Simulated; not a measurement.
**How much do the gradients of Ta2Be17 depend on the method?**

Cell: a computed structure from the Materials Project (it need not be an observed phase).

```cif
data_Ta2Be17
_symmetry_space_group_name_H-M 'R-3m:H'
_symmetry_Int_Tables_number 166
_cell_length_a 7.3549
_cell_length_b 7.3549
_cell_length_c 10.7015
_cell_angle_alpha 90.000
_cell_angle_beta 90.000
_cell_angle_gamma 120.000
loop_
_atom_site_label
_atom_site_type_symbol
_atom_site_symmetry_multiplicity
_atom_site_Wyckoff_symbol
_atom_site_fract_x
_atom_site_fract_y
_atom_site_fract_z
Ta Ta 6 c 0.0000 0.0000 0.8404
Be3 Be 6 c 0.0000 0.0000 0.5991
Be5 Be 9 e 0.1667 0.3333 0.3333
Be8 Be 18 g 0.0000 0.7043 0.5000
Be14 Be 18 h 0.6610 0.8305 0.6779
```

One atom of each set is listed; the run and its k-mesh use a cell of 19 atoms with edges of 5.55, 5.55, 5.55 Å.

First run. The numbers come from a DFT calculation (PBE, plane waves and PAW, scalar-relativistic, 420 eV cutoff, Γ-centred 6×6×6 k-points, Fermi–Dirac smearing 0.05 eV).

```json
{"site": "Ta", "V_zz (10²¹ V/m²)": "2.77", "η": "0.00"}
{"site": "Be3", "V_zz (10²¹ V/m²)": "-0.23", "η": "0.00"}
{"site": "Be5", "V_zz (10²¹ V/m²)": "0.15", "η": "0.20"}
{"site": "Be8", "V_zz (10²¹ V/m²)": "0.27", "η": "0.94"}
{"site": "Be14", "V_zz (10²¹ V/m²)": "0.096", "η": "0.57"}
```

Second run. The same atoms and settings, except that spin–orbit coupling is included (fully relativistic PAW files).

(1) Given the first result, estimate the second.

Results:

(1) 

```
site   V_zz     η  change of V_zz
  Ta   3.05  0.00           +0.28
 Be3  -0.23  0.00            0.00
 Be5   0.15  0.21            0.00
 Be8   0.27  0.93            0.00
Be14  0.097  0.54            0.00
```

The largest change of V_zz is on Ta, from 2.77 to 3.05. In per cent, |V_zz| changes by +10 on Ta (all sites that start above 2).

The run finds no gap above 0.1 eV (a metal, or nearly one), so the gradients can move by 10 % or more with the k-mesh. With these PAW files V_zz is typically within 2 to 3 % of all-electron values, but misses above 10 % occur on Ta.

Timing: of two timed runs behind this (inputs of 19 atoms), the shorter took 23 s of wall time and the longer 3.3 min, on one thread of Arm Neoverse V2. Launch command: `dft run input.yaml --threads 1 --pin off --max-ram 2560MiB --backend cpu --events-out ev --progress --plain --runs-dir out`. The hosts were shared with other jobs. The program was a development build.
